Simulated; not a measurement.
K2TeH6SeO10, one structure, two calculations

Cell: a refined structure from the COD, ions relaxed with PBE at fixed cell.

Space group C2/c (No. 15); a = 11.5360, b = 6.4270, c = 13.8980 Å, β = 105.95°.

| site | Wyckoff | site symmetry | x | y | z |
| --- | --- | --- | --- | --- | --- |
| K | 8f | 1 | 0.6501 | 0.6953 | 0.1389 |
| Te | 4d | -1 | 0.2500 | 0.2500 | 0.5000 |
| H7 | 8f | 1 | 0.6604 | 0.8010 | 0.6395 |
| H11 | 8f | 1 | 0.1064 | 0.0119 | 0.3918 |
| H15 | 8f | 1 | 0.5922 | 0.0182 | 0.4315 |
| Se | 4e | 2 | 0.5000 | 0.7867 | 0.7500 |
| O21 | 8f | 1 | 0.2320 | 0.2184 | 0.6354 |
| O25 | 8f | 1 | 0.5968 | 0.6067 | 0.4470 |
| O29 | 8f | 1 | 0.6683 | 0.0183 | 0.4876 |
| O33 | 8f | 1 | 0.6191 | 0.6379 | 0.8000 |
| O37 | 8f | 1 | 0.4650 | 0.9348 | 0.8372 |

One atom of each set is listed; the run and its k-mesh use a cell of 40 atoms with edges of 6.60, 6.60, 13.90 Å.

First run. Computed with an electronic-structure code: DFT, PBE, plane waves and PAW, scalar-relativistic, 420 eV cutoff, Γ-centred 4×4×2 k-points, Fermi–Dirac smearing 0.02 eV.

```json
{"site": "K", "V_zz (10²¹ V/m²)": "1.00", "η": "0.32"}
{"site": "Te", "V_zz (10²¹ V/m²)": "-1.84", "η": "0.84"}
{"site": "H7", "V_zz (10²¹ V/m²)": "3.09", "η": "0.12"}
{"site": "H11", "V_zz (10²¹ V/m²)": "2.67", "η": "0.18"}
{"site": "H15", "V_zz (10²¹ V/m²)": "2.94", "η": "0.10"}
{"site": "Se", "V_zz (10²¹ V/m²)": "-0.97", "η": "0.90"}
{"site": "O21", "V_zz (10²¹ V/m²)": "-12.88", "η": "0.78"}
{"site": "O25", "V_zz (10²¹ V/m²)": "-12.60", "η": "0.81"}
{"site": "O29", "V_zz (10²¹ V/m²)": "-12.53", "η": "0.89"}
{"site": "O33", "V_zz (10²¹ V/m²)": "17.13", "η": "0.08"}
{"site": "O37", "V_zz (10²¹ V/m²)": "16.80", "η": "0.12"}
```

Second run. The same atoms and settings, except that the functional is r2SCAN and the cutoff is 500 eV.

(1) Given the first result, estimate the second.

Answers

(1) 

| site | V_zz | η | change of V_zz |
| --- | --- | --- | --- |
| K | 1.05 | 0.30 | +0.05 |
| Te | -1.94 | 0.83 | -0.10 |
| H7 | 2.99 | 0.13 | -0.10 |
| H11 | 2.57 | 0.19 | -0.10 |
| H15 | 2.84 | 0.11 | -0.10 |
| Se | -1.03 | 0.75 | -0.06 |
| O21 | -13.22 | 0.78 | -0.34 |
| O25 | -12.87 | 0.81 | -0.27 |
| O29 | -12.78 | 0.89 | -0.25 |
| O33 | 17.75 | 0.07 | +0.62 |
| O37 | 17.45 | 0.10 | +0.65 |

The largest change of V_zz is on O37, from 16.80 to 17.45. In per cent, |V_zz| changes by +5 on K, +6 on Te, -4 to -3 on H, +7 on Se, +2 to +4 on O (all sites that start above 0.5).

Without spin–orbit coupling the gradients at and beside Te can be off by some per cent, at some sites by more. The entry's hydrogen positions were far off; the other atoms hardly move on relaxation.
For the second run: The largest force is 0.7 eV/Å, so the atoms aren't at the calculated equilibrium and relaxing them would move these values.

Of two timed runs behind this (inputs of 40 atoms), the shorter took 73 s of wall time and the longer 2.5 min, on 4 threads of Arm Neoverse V1. Launch command: `dft run input.yaml --threads 4 --pin off --max-ram 8192MiB --backend cpu --events-out ev --progress --plain --runs-dir out`. The hosts were shared with other jobs. The program was a development build.
